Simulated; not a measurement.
**GdCu5, one cell by several methods**

```
CELL_PARAMETERS angstrom
5.01800 0.00000 0.00000
-2.50900 4.34572 0.00000
0.00000 0.00000 4.11700
ATOMIC_POSITIONS crystal
Gd 0.00000 0.00000 0.00000
Cu 0.33333 0.66667 0.00000
Cu 0.66667 0.33333 0.00000
Cu 0.50000 0.00000 0.50000
Cu 0.50000 0.50000 0.50000
Cu 0.00000 0.50000 0.50000
```

Atom numbers follow the list: Gd1, Cu2, Cu3, Cu4, Cu5, Cu6.

Conventional cell: a = 5.018 Å, b = 5.018 Å, c = 4.117 Å, α = 90.00°, β = 90.00°, γ = 120.00°. Gd (atom 1) is surrounded by 18 Cu at 2.90 to 3.25 Å. Around Cu (atom 2) lie 6 Cu at 2.52 Å. Cu (atom 4) has 8 Cu at 2.51 to 2.52 Å as nearest neighbours.

The cell is COD entry 2311047, as deposited and not checked against the literature; nothing was relaxed.

Semilocal functionals without a Hubbard term describe localised f shells poorly; where the shell is localised, the real material differs.

The magnetic state is the one reached from the start moments; no search over orders was made, so it needn't be the ground state.

No spin–orbit coupling, which matters for the heavy atoms here.

Methods: DFT, PBE, PAW with the program's default frozen-core files, scalar-relativistic; DFT, PBE, all-electron PAW with datasets made for the crystal, scalar-relativistic; DFT, PBE, all-electron LAPW, scalar-relativistic.

For PAW: a Γ-centred 8×8×8 k mesh, Fermi–Dirac smearing of 0.03 eV, cutoff 420 eV, spin-polarised from start moments Gd1 7 μB. The crystal-made all-electron datasets (AE datasets) take a cutoff of 300 eV at this cell. LAPW targets a basis error of 1 meV/atom. The runs share mesh, smearing and spin set-up. Plane-wave (PAW) pressures include the program's estimate of the Pulay term.

Stress and pressure are positive in compression.

Levels count from the Fermi level.

```csv
quantity,PAW,AE datasets,LAPW
pressure (GPa),1.85,1.83,1.83
stress xx (GPa),2.39,2.37,2.38
stress zz (GPa),0.76,0.74,0.74
moment of the cell (μB),7.262,7.260,7.260
highest filled spin-up level at H (eV),-0.054,-0.054,-0.054
lowest empty spin-up level at H (eV),2.788,2.790,2.790
highest filled spin-up level at K (eV),-1.757,-1.755,-1.755
lowest empty spin-up level at K (eV),0.601,0.603,0.603
highest filled spin-up level at A (eV),-0.075,-0.074,-0.074
lowest empty spin-up level at A (eV),3.989,3.993,3.993
```

PAW's pressure differs from the LAPW value by +0.02 GPa. Datasets made for the crystal and LAPW share parts of one code, so their agreement isn't an independent check.

Time and hardware: 3 timed runs behind this (inputs of 6 atoms) took 36 s to 4.1 min of wall time each, on 2 threads (processor not recorded). The program was a development build.
